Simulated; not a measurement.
# BaBrF under changes of volume

One of the cells (25.203 Å³/atom); the others are scaled copies at fixed shape and fractional positions:

```xyz
6
Lattice="4.5080 0.0000 0.0000 0.0000 4.5080 0.0000 0.0000 0.0000 7.4410" Properties=species:S:1:pos:R:3 pbc="T T T"
Ba    0.0000    2.2540    6.0190
Ba    2.2540    0.0000    1.4220
Br    0.0000    2.2540    2.6066
Br    2.2540    0.0000    4.8344
F     2.2540    2.2540    0.0000
F     0.0000    0.0000    0.0000
```

| Quantity | Value |
| --- | --- |
| Program | unnamed code |
| Functional | PBE |
| Potentials or basis | built-in PAW |
| Cutoff | 420 eV (not typed: the program's choice for these potentials) |
| k mesh | 5 × 5 × 3 |
| Occupations | fermi-dirac, width 0.05 eV |
| Spin | no spin polarisation |

```csv
volume (Å³/atom),energy over the lowest point (meV/atom),pressure (GPa),gap on the mesh (eV),largest force (eV/Å)
23.691,32.83,4.8,4.80,0.297
24.195,19.64,3.6,4.82,0.216
24.699,?,?,?,?
25.203,3.91,1.5,4.86,0.072
25.707,0.61,0.6,4.88,0.031
26.211,0.00,-0.2,4.89,0.048
26.715,1.74,-0.9,4.90,0.102
```

Task: What does the run at 24.699 Å³/atom give?

Result: Energy over the lowest point 10.10 meV/atom; pressure 2.5 GPa; gap on the mesh 4.85 eV; largest force 0.141 eV/Å.

Worked out: A Birch-Murnaghan fit of order 3 (a polynomial in V^(-2/3)) to the other rows has its minimum at 26.09 Å³/atom with B0 = V·E''(V) = 40 GPa and B' = 4.6 at fixed shape and positions, which overstates the stiffness. It gives 10.13 meV/atom at 24.699 Å³/atom, against the run's 10.10, and -dE/dV = 2.5 GPa, against 2.5. A straight line through the other rows of the gap, of slope 0.86 eV per unit of ln V (its deformation potential), gives 4.84 eV, against the run's 4.85.

Energies are extrapolated to zero smearing.

Caveats: odd divisions of the mesh miss points on the zone boundary, where band edges often lie, so the gap on the mesh can be too wide; spin-orbit coupling is left out, which moves the levels of the heavy elements.

A mesh can miss the band edges.

Timing: 7 timed runs behind this (PBE single point; inputs of 6 atoms) needed 2.7 to 3.8 s of wall time each (median 3.5 s), on one thread of Intel Xeon at 2.3 GHz. Launch command: `dft run input.yaml --threads 1 --pin off --max-ram 3584MiB --backend cpu --events-out ev --progress --plain --runs-dir out`. The hosts were shared, so the times are rough. The program was a development build.
